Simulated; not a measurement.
# ¹⁸¹Ta nuclear quadrupole resonance in NaTaWO6

Cell: a computed structure from the Materials Project (it need not be an observed phase), taken as it stands.

Space group Imma (No. 74); a = 7.3804, b = 7.4273, c = 10.4782 Å.

```
site  Wyckoff  site symmetry       x       y       z
  Na       4b          2/m..  0.5000  0.5000  0.0000
  Ta       4c          .2/m.  0.2500  0.2500  0.2500
   W       4a          2/m..  0.0000  0.0000  0.0000
  O7      16j              1  0.1873  0.9365  0.8790
  O9       4e            mm2  0.0000  0.7500  0.0577
 O12       4e            mm2  0.0000  0.7500  0.6804
```

One atom of each set is listed; the run and its k-mesh use a cell of 18 atoms with edges of 7.41, 7.41, 7.41 Å.

The numbers come from a DFT calculation (PBE, plane waves and PAW, scalar-relativistic, 420 eV cutoff, Γ-centred 5×5×5 k-points, Fermi–Dirac smearing 0.02 eV).

¹⁸¹Ta: I = 7/2, Q = 3170 mb (year-2017 value). Static lattice, zero field.

Problem. Predict the zero-field ¹⁸¹Ta lines of each site.

Solution. For I = 7/2 and η = 0 the lines are |C_Q|/14 times 1, 2 and 3; η shifts the lowest up most.

```json
{"site": "Ta", "atoms": "2", "V_zz (10²¹ V/m²)": "7.57", "C_Q (MHz)": "580", "η": "0.89", "line frequencies (MHz)": "76.4, 101.5, 113.9"}
```

The largest force is 0.5 eV/Å, so the atoms aren't at the calculated equilibrium and relaxing them would move these values. Without spin–orbit coupling the gradients at and beside Ta can be off by some per cent, at some sites by more. With these PAW files V_zz is typically within 2 to 3 % of all-electron values, but misses above 10 % occur on Ta.

Time and hardware: the run behind this (18 atoms in its input) took 32 s of wall time on one thread of Intel Xeon 6975P-C (Granite Rapids). The command was `dft run input.yaml --threads 1 --pin off --max-ram 2560MiB --backend cpu --events-out ev --progress --plain --runs-dir out`. The host was shared, and the program was a development build.
